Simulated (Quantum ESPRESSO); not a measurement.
ThSb under changes of volume

One of the cells (32.155 Å³/atom); the others are scaled copies at fixed shape and fractional positions:

```
Th Sb
1.0
     0.00000    3.17992    3.17992
     3.17992    0.00000    3.17992
     3.17992    3.17992    0.00000
Th Sb
1 1
Direct
  0.00000 0.00000 0.00000
  0.50000 0.50000 0.50000
```

- Program: Quantum ESPRESSO 7.5
- Functional: PBE
- Potentials or basis: unnamed-code NC SR PBE actinides with PseudoDojo
- Cutoff: 1088 eV
- Density cutoff: 4354 eV
- k mesh: 7 × 7 × 7
- Occupations: fermi-dirac, width 0.05 eV
- Spin: no spin polarisation

```tsv
volume (Å³/atom)	energy over the lowest point (meV/atom)	pressure (GPa)
30.264	37.02	6.1
30.894	17.17	4.0
31.525	5.09	2.1
32.155	0.00	0.4
32.786	1.21	-1.1
33.416	?	?
```

Question: What does the run at 33.416 Å³/atom give?

Answer: Energy over the lowest point 8.08 meV/atom; pressure -2.4 GPa.

Worked out: A Birch-Murnaghan fit of order 3 (a polynomial in V^(-2/3)) to the other rows has its minimum at 32.34 Å³/atom with B0 = V·E''(V) = 79 GPa and B' = 4.4. It gives 8.07 meV/atom at 33.416 Å³/atom, against the run's 8.08, and -dE/dV = -2.4 GPa, against -2.4.

Energies are extrapolated to zero smearing.

Cost: 6 timed runs behind this (PBE single point; inputs of 2 atoms) took 88 s to 1.7 min of wall time each (median 95 s), on 2 threads of Arm Neoverse V1. Launch command: `OMP_NUM_THREADS=2 pw.x -in pw.in > pw.out`. The hosts were shared with other jobs, which can slow a run.
